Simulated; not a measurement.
Trial structures of Bi₂Te₂Se: starts and ends

Computed with an electronic-structure code, DFT PBE, scalar-relativistic, plane waves, PAW. Settings: cutoff 420 eV, Γ-centred meshes spaced at most about 0.3 Å⁻¹, and about 0.25 Å⁻¹ or finer for metals (2π included), Gaussian smearing. No spin polarisation in the final relaxations.

Each guess was relaxed in cell and atoms at zero pressure, within the symmetry of its start. Temperature and zero-point effects are left out. Coordination counts Se or Te atoms around Bi (for each partner element, those within 1.25 times its shortest distance or 1.15 times the sum of covalent radii, where it is the nearest in units of that sum or under 1.3; a plus sign parts groups by distance over the sum of covalent radii; a slash parts the counts of unlike sites).

| guess | made from | start group | V start (Å³/atom) | end group | V end (Å³/atom) | coordination at the end | gap on mesh (eV) | E over the lowest end (meV/atom) |
| --- | --- | --- | --- | --- | --- | --- | --- | --- |
| 1 | random cell | P6/mmm | 38.7 | P6/mmm | 44.3 | Bi 1+6 | 0 | 596 |
| 2 | random cell | P4mm | 38.2 | ? | ? | ? | ? | ? |
| 3 | a Materials Project cell | R-3m | 34.2 | R-3m | 34.9 | Bi 6 | 0.47 | 0 |
| 4 | random cell | I-4m2 | 30.5 | I-4m2 | 34.4 | Bi 2/4 | 0 | 533 |

Guess 2 as it starts:

Space group P4mm (No. 99). a = 4.913 Å, b = 4.913 Å, c = 7.909 Å, α = 90.00°, β = 90.00°, γ = 90.00°
```csv
atom,site,symmetry,x,y,z
Bi,2c,2mm.,0.0000,0.5000,0.0786
Te,2c,2mm.,0.0000,0.5000,0.6930
Se,1b,4mm,0.5000,0.5000,0.6058
```

Problem. Fill in the missing row: what does this guess relax into, and where does it rank?

Solution. It ends in space group P4mm (No. 99), with a = 5.349 Å, c = 6.470 Å, 37.0 Å³/atom and no gap. It lies 0.55 eV/atom over the lowest end, above guess 4 and below guess 1. Counting Se or Te atoms around Bi, this end has Bi 1+1 and the lowest (guess 3) has Bi 6.

```xyz
5
Lattice="5.3490 0.0000 0.0000 0.0000 5.3490 0.0000 0.0000 0.0000 6.4702" Properties=species:S:1:pos:R:3 pbc="T T T"
Bi    0.0000    2.6745    0.7636
Bi    2.6745    0.0000    0.7636
Te    0.0000    2.6745    4.3308
Te    2.6745    0.0000    4.3308
Se    2.6745    2.6745    3.7157
```

Energies over the elements count from the elements' standard structures at the same level, with no fitted energy shifts.

Problem. Is the lowest end bound against the elements?

Solution. Yes: its formation energy is −0.306 eV/atom. Whether it is stable depends on the other phases of the system, which aren't compared here.

No dispersion correction is applied, so the spacing and binding between layers, chains or molecules are poorly described (R-3m), and this can change margins and order among such cells. These runs have no spin–orbit coupling, which can matter for Bi and Te. Kohn–Sham gaps at this level usually fall short of measured ones. The missing spin–orbit coupling can work the other way here. The reference forms of Se and Te are held partly by dispersion forces, which this level lacks. Cells relaxed within their symmetry can be saddle points. Some candidate types were left out of the draw beforehand, so a known form may be missing.

Run times: 4 of the runs behind this (PBE cell relaxation; inputs of 5 atoms) took 3.2 to 8.7 min of wall time each, on one thread of Arm Neoverse V1. Launch command: `dft run input.yaml --threads 1 --pin off --max-ram 2560MiB --backend cpu --events-out ev --progress --plain --runs-dir out`. The hosts were shared with other jobs. The program was a development build.
